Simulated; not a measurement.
# MgZn2O3: where the heat goes in a short trajectory

Method: DFT PBE, scalar-relativistic, plane waves, PAW. The runs took a 420 eV cutoff, a shifted (0.0, 0.0, 0.5 steps) 3×3×2 mesh and Fermi–Dirac smearing (0.1 eV). The mesh is coarse. No spin polarisation.

18 atoms start on the lattice sites below (V = 187.6 Å³, 1.04 times the source cell's; static pressure -6.41 GPa, largest force component 0.02 eV/Å) with velocities drawn for 1200 K; constant energy, at which the real crystal may have melted, fixed cell, 43 steps of 2 fs.

```
Mg Zn O
1.0
     0.00000   -5.35683    0.00000
    -4.63915    2.67842    0.00000
     0.00000    0.00000   -7.55011
Mg Zn O
3 6 9
Direct
  0.66667 0.33333 0.00000
  0.33333 0.66667 0.00000
  0.00000 0.00000 0.00000
  0.33333 0.33333 0.33158
  0.00000 0.66667 0.33158
  0.66667 0.00000 0.33158
  0.33333 0.00000 0.66842
  0.00000 0.33333 0.66842
  0.66667 0.66667 0.66842
  0.33333 0.33333 0.83930
  0.00000 0.66667 0.83930
  0.66667 0.00000 0.83930
  0.33333 0.00000 0.16070
  0.00000 0.33333 0.16070
  0.66667 0.66667 0.16070
  0.66667 0.33333 0.50000
  0.33333 0.66667 0.50000
  0.00000 0.00000 0.50000
```

| t (fs) | T (K) | kinetic energy (meV/atom) | potential energy over the first frame (meV/atom) | P with the kinetic part (GPa) |
| --- | --- | --- | --- | --- |
| 0.0 | 1200 | 146.5 | 0.0 | -4.82 |
| 6.0 | 1065 | 130.0 | 16.6 | -4.34 |
| 12.0 | 738 | 90.1 | 56.6 | -3.04 |
| 18.0 | 434 | 53.0 | 93.9 | -1.64 |
| 24.0 | 346 | 42.3 | 104.6 | -0.88 |
| 30.0 | 465 | 56.8 | 90.0 | -0.90 |
| 36.0 | 615 | 75.1 | 71.5 | -1.27 |
| 42.0 | 661 | 80.7 | 65.9 | -1.53 |
| 48.0 | 607 | 74.1 | 72.6 | -1.57 |
| 54.0 | 536 | 65.4 | 81.4 | -1.53 |
| 60.0 | 498 | 60.8 | 85.9 | -1.51 |
| 66.0 | 492 | 60.0 | 86.7 | -1.51 |
| 72.0 | 497 | 60.6 | 86.1 | -1.45 |
| 78.0 | 503 | 61.4 | 85.3 | -1.32 |
| 84.0 | 529 | 64.5 | 82.2 | -1.25 |

T counts 3N − 3 degrees of freedom. Means over every step of the second half, not only the rows shown: T = 529 K, kinetic energy 64.6 meV/atom, potential energy 82.1 meV/atom, P = -1.45 GPa.

Question: Does the potential energy follow equipartition for harmonic vibrations?

Answer: In a harmonic crystal each vibration holds as much potential as kinetic energy on average, here 64.6 meV/atom. The run has 82.1, a ratio of 1.27. All modes start in phase at zero potential energy, and slow ones that pass their first turning point in this window can alone give an excess; anharmonic motion or disorder setting in would add to it. At constant energy a start from the lattice sites hands about half of the kinetic energy to the potential, so T should settle near 600 K. So short a run gives a rough mean.

Question: Split the rise of pressure into the kinetic part and the rest. Can a thermal Grüneisen parameter be estimated?

Answer: The program counts the kinetic part as N k_B T/V = 0.70 GPa. The pressure lies 4.95 GPa over the static one in all, so the forces add 4.25 GPa. For a harmonic mode with ω ∝ V^(−γ) and an amplitude that scales with the cell, the forces add (2γ − 2/3)U/V, which needs no equipartition; when U equals the kinetic energy K, this and the kinetic part 2K/(3V) sum to the Mie–Grüneisen γE_th/V. With U = N × 82.1 meV, γ = 1/3 + V ΔP_forces/(2U) = 2.02, for harmonic vibrations a mean over the modes weighted by their potential energy, for uniform scaling of the cell (in a layered or otherwise anisotropic crystal this differs from γ under hydrostatic pressure). Most solids fall between 1 and 3, and tetrahedral, framework and layered ones often lower; anharmonic motion and pressure swings in a cell of 18 atoms make this value uncertain by tenths or more.

Wall time of the runs with 18 atoms in the input: PBE single point, 2.4 s; PBE dynamics run, 77 s. They ran on 4 threads (processor not recorded). Launch command: `dft run input.yaml --threads 4 --pin off --max-ram 5120MiB --backend cpu --events-out ev --progress --plain --runs-dir out`. This isn't a like-for-like benchmark. The program was a development build.
